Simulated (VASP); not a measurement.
Crystal: Li2Se.

```
Se Li
1.0
     0.00000    3.00250    3.00250
     3.00250    0.00000    3.00250
     3.00250    3.00250    0.00000
Se Li
1 2
Direct
  0.00000 0.00000 0.00000
  0.75000 0.75000 0.75000
  0.25000 0.25000 0.25000
```

Base run:

- Program: VASP 6.6.1
- Functional: PBE
- Potentials or basis: VASP PAW PBE potentials, release 64 (Se, Li_sv)
- Cutoff: 520 eV
- k mesh: 8 × 8 × 8
- Occupations: fermi-dirac, width 0.05 eV
- Spin: no spin polarisation

Its results: band gap on the k mesh 2.97 eV, indirect (least direct gap 3.39 eV).

Problem. After a change of settings the same cell gave: band gap on the k mesh 4.81 eV, indirect (least direct gap 5.47 eV). Which change was it?
A. potentials or basis from VASP PAW PBE potentials, release 64 (Se, Li_sv) to VASP PAW PBE potentials, release 64 (Se, Li); cutoff from 520 eV to 500 eV; further incar settings from ALGO = Normal; EDIFF = 1e-06 to ALGO = Normal; EDIFF = 1e-06; NBANDS = 11; valence electrons from 12 to 8
B. occupations from fermi-dirac, width 0.05 eV to gaussian, width 0.029 eV; further incar settings from ALGO = Normal; EDIFF = 1e-06 to ALGO = Fast; EDIFF = 1e-06; NBANDS = 13
C. functional from PBE to r2SCAN0; k mesh from 8 × 8 × 8 to 4 × 4 × 4
D. functional from PBE to PBEsol; further incar settings from ALGO = Normal; EDIFF = 1e-06 to ALGO = Normal; EDIFF = 1e-08; IBRION = 8

Solution. C.

Caveats: some runs use coarse meshes.

Cost: 9 timed runs behind this (inputs of 3 atoms) took 7.7 s to 6.4 min of wall time each (median 85 s), on one MPI rank of various Intel Xeon processors. For example: PBE single point (3 runs), 7.7 to 39 s each; PBE band structure (4 runs), 60 s to 2.5 min each; r2SCAN0 band structure, 6.4 min. Launch command: `mpirun -np 1 vasp_std > vasp.out`. Each time covers all that its run computed. The hosts were shared, so the times are rough.
